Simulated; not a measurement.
The system is TaS2.

```
Ta S
1.0
     3.33852    0.00000    0.00000
    -1.66926    2.89124    0.00000
     0.00000    0.00000   12.55107
Ta S
2 4
Direct
  0.00000 0.00000 0.75000
  0.00000 0.00000 0.25000
  0.33333 0.66667 0.37347
  0.66667 0.33333 0.87347
  0.66667 0.33333 0.62653
  0.33333 0.66667 0.12653
```

The cell is a database's computed one.

Base run:

* Program: an electronic-structure code
* Functional: revPBE
* Potentials or basis: built-in PAW
* Cutoff: 420 eV (not typed: the program's choice for these potentials)
* k mesh: 9 × 9 × 3
* Occupations: fermi-dirac, width 0.05 eV
* Spin: no spin polarisation

Its results: band gap on the k mesh none (metal or under the smearing width); pressure 3.3 GPa; largest force 0.261 eV/Å.

Task: After a change of settings the same cell gave: band gap on the k mesh none (metal or under the smearing width); pressure -2.8 GPa; largest force 0.067 eV/Å. Which change was it?
A. functional from revPBE to PBEsol
B. functional from revPBE to BLYP
C. functional from revPBE to LDA

Result: A.

PBEsol binds more tightly than revPBE, so the same cell stands under less pressure.

Caveats: spin-orbit coupling is left out, which moves the levels of the heavy elements; this functional lacks dispersion, which binds the layers, so the pressure and a relaxed spacing across them are unreliable; the PAW data sets come from PBE, with cores solved anew for the run's functional, which leaves a small shift of forces and pressure.

Wall time of the runs with 6 atoms in the input: BLYP band structure, 19 s; LDA band structure, 19 s; PBEsol band structure, 20 s; revPBE band structure, 27 s. They ran on 2 threads of Intel Xeon at 2.5 GHz (Skylake/Cascade Lake). Launch command: `dft run input.yaml --threads 2 --pin off --max-ram 5632MiB --backend cpu --events-out ev --progress --plain --runs-dir out`. Each time covers all that its run computed. The hosts were shared, and the program was a development build.
